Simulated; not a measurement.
NbRu:

```
Ru Nb
1.0
     3.00000    0.00000    0.00000
     0.00000    3.00000    0.00000
     0.00000    0.00000    3.38000
Ru Nb
1 1
Direct
  0.50000 0.50000 0.50000
  0.00000 0.00000 0.00000
```

* Program: an electronic-structure code
* Task: single point
* Functional: PBEsol
* Potentials or basis: built-in PAW
* Cutoff: 420 eV (not typed: the program's choice for these potentials)
* k mesh: 9 × 9 × 8
* Occupations: fermi-dirac, width 0.05 eV
* Spin: no spin polarisation

On this cell: pressure 4.6 GPa; largest force under 0.003 eV/Å; band gap on the k mesh none (metal or under the smearing width).

The same run follows on a disturbed copy (atoms moved at random, drawn with an rms of 0.05 Å):

```
Ru Nb
1.0
     3.00000    0.00000    0.00000
     0.00000    3.00000    0.00000
     0.00000    0.00000    3.38000
Ru Nb
1 1
Direct
  0.49761 0.51163 0.51026
  0.98821 0.99685 0.99057
```

What does the disturbed cell give?

The energy (extrapolated to zero smearing) moves by +7.8 meV/atom; pressure 5.2 GPa; largest force 0.375 eV/Å; band gap on the k mesh none (metal or under the smearing width).

Forces in eV/Å, atoms in the order of the input:
```
Ru  -0.141 -0.218 -0.270
Nb   0.141  0.218  0.270
```

Stress tensor (GPa, compression positive):
```
6.05 0.04 0.03
0.04 5.83 0.05
0.03 0.05 3.74
```

Caveats: the PAW data sets come from PBE, with cores solved anew for the run's functional, which leaves a small shift of forces and pressure.

Run times: of two timed runs behind this (PBEsol single point; inputs of 2 atoms), the shorter took 2.2 s of wall time and the longer 9.1 s, on one thread of Intel Xeon at 2.3 GHz. Launch command: `dft run input.yaml --threads 1 --pin off --max-ram 3584MiB --backend cpu --events-out ev --progress --plain --runs-dir out`. The hosts were shared, and the program was a development build.
